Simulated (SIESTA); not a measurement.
The system is Si.

```xyz
1
Lattice="-1.6269 1.6269 1.3203 1.6269 -1.6269 1.3203 1.6269 1.6269 -1.3203" Properties=species:S:1:pos:R:3 pbc="T T T"
Si    0.0000    0.0000    0.0000
```

This isn't the form of Si at room conditions, which is diamond.

```yaml
Program: SIESTA 5.4.2
Task: single point
Functional: PBE
Potentials_or_basis: PseudoDojo 0.4 standard (PBE files)
Basis: DZP (energy shift 0.003 Ry)
Grid_cutoff: 500 Ry
Energy_shift: 0.003 Ry
k_mesh: 13 × 13 × 13
Occupations: fermi-dirac, width 0.05 eV
Spin: no spin polarisation
```

On this cell: pressure 4.4 GPa; band gap on the k mesh none (metal or under the smearing width).

The same run follows on a disturbed copy (cell strained at random at fixed volume):

```
Si
1.0
    -1.61030    1.61911    1.31237
     1.61830   -1.62054    1.32399
     1.63276    1.64300   -1.31413
Si
1
Direct
  0.98622 0.98437 0.99946
```

Task: What does the disturbed cell give?

Result: The energy (extrapolated to zero smearing) moves by -0.6 meV/atom; pressure 4.5 GPa; band gap on the k mesh none (metal or under the smearing width).

Stress tensor (GPa, compression positive):
```
 5.43 -0.48  0.73
-0.48  5.29 -0.14
 0.73 -0.14  2.74
```

Caveats: the basis of atomic orbitals isn't converged, which shifts pressures, moduli and gaps.

Run times: two timed runs behind this (PBE single point) needed 23 s of wall time each, on one thread of Intel Xeon Platinum 8488C (Sapphire Rapids). Launch command: `siesta Si.fdf > Si.out 2>&1`. The hosts were shared with other jobs.
